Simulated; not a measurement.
What does this script print? It uses an electronic-structure code through its Python package.

Contents of `cu3si.xyz`:
```text
8
Lattice="5.13506801 0.0 0.0 -2.56753401 4.44709935 0.0 0.0 0.0 4.07458361" Properties=species:S:1:pos:R:3 pbc="T T T"
Si   -0.00000003    2.96473291    3.05593771
Si    2.56753403    1.48236643    1.01864590
Cu   -0.00000000    1.49393187    1.01864590
Cu    1.27375105    3.70013341    1.01864590
Cu   -1.27375105    3.70013341    1.01864590
Cu    2.56753401    2.95316748    3.05593771
Cu    1.29378295    0.74696594    3.05593771
Cu    3.84128506    0.74696594    3.05593771
```

`terms.py`:
```python
import dft as az


def main() -> None:
    xtal = az.Crystal.from_extxyz("cu3si.xyz")

    setup = (
        xtal.calculation()
        .occupations("cold", width=0.3)
        .kpoints(4, 4, 5)
    )
    with_term = setup.functional("pbesol", dispersion="d3bjatm").basis(340).cutoff_correction(490).run(threads=1, backend="cpu").report
    without = setup.functional("pbesol").basis(340).run(threads=1, backend="cpu").report
    finer = setup.functional("pbesol").basis(490).run(threads=1, backend="cpu").report
    removed = az.free_energy_without(with_term, az.EnergyTerm.DISPERSION)
    print(f"dispersion term            {with_term['components']['e_disp']:.5f} eV")
    print(f"F less dispersion          {removed:.5f} eV, run without it {without['free_energy_ev']:.5f} eV")
    print(f"F less smearing term       {az.free_energy_without(without, az.EnergyTerm.SMEARING):.5f} eV")
    print(f"estimated gain to 490 eV   {with_term['cutoff_correction']['energy_ev']:.5f} eV, found {finer['free_energy_ev'] - without['free_energy_ev']:.5f} eV")


if __name__ == "__main__":
    main()
```

```console
$ python terms.py
DeckWarning: basis.ecutwfc = 340 eV is below the records' recommended 420 eV, and the density's cutoff is lower with it unless basis.ecutrho_ratio is high enough to keep the records' density cutoff: compare with a run at a higher cutoff
dispersion term            -3.56586 eV
F less dispersion          -40776.13386 eV, run without it -40776.13386 eV
F less smearing term       -40776.12366 eV
estimated gain to 490 eV   -0.20287 eV, found -0.19629 eV
```
(Warnings from the package without file and line.)

Reading the output:
- The settings weren't tested for convergence.
- The cutoff lies under the one recommended for these potentials in some of the runs.
- Dispersion corrections can be off by several per cent in the lattices of metals, and by several GPa in the pressure at a fixed cell.
- For a metal this k-point mesh is coarse: on a finer one energies can move by several to tens of meV an atom and pressures by half a GPa or more, differences at one mesh by less.
- This cell is a computed structure, which may not be the phase found in nature.
- Timing: 13 s on 1 thread of Arm Neoverse V1, on a shared host, peak memory 0.46 GiB.
